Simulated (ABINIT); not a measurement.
The system is SiC (Moissanite 3C).

```
Si C
1.0
     0.00000    2.17900    2.17900
     2.17900    0.00000    2.17900
     2.17900    2.17900    0.00000
Si C
1 1
Direct
  0.00000 0.00000 0.00000
  0.75000 0.75000 0.75000
```

Base run:

- Program: ABINIT 10.8.3 (patched build)
- Functional: BP86
- Potentials or basis: PseudoDojo NC SR PBE v0.4.1 standard
- Cutoff: 1116 eV
- k mesh: 10 × 10 × 10
- Occupations: fermi-dirac, width 0.05 eV
- Spin: no spin polarisation

Its results: band gap on the k mesh 1.46 eV, indirect (least direct gap 4.63 eV); pressure 4.9 GPa.

Problem. After a change of settings the same cell gave: band gap on the k mesh 1.70 eV, indirect (least direct gap 4.82 eV); pressure 9.7 GPa. Which change was it?
A. functional from BP86 to RPBE
B. functional from BP86 to PBE; potentials or basis from PseudoDojo NC SR PBE v0.4.1 standard to SG15 NC PBE v1.2
C. functional from BP86 to revPBE; potentials or basis from PseudoDojo NC SR PBE v0.4.1 standard to JTH PAW PBE v2.0; cutoff from 1116 eV to 544 eV
D. functional from BP86 to BLYP

Solution. D.

Caveats: the potentials were made for another functional, which shifts forces and pressure.

Not every run made on this cell is shown here.

Cost: 10 timed runs behind this (inputs of 2 atoms) needed 9.1 s to 3 min of wall time each (median 46 s), on one thread of various AMD EPYC and Arm Neoverse processors. Of these: PBE single point, 9.1 s; revPBE band structure, 26 s; BP86 band structure (2 runs), 26 to 54 s each; PBE band structure, 62 s. This isn't a like-for-like benchmark. The hosts were shared, so the times are rough.
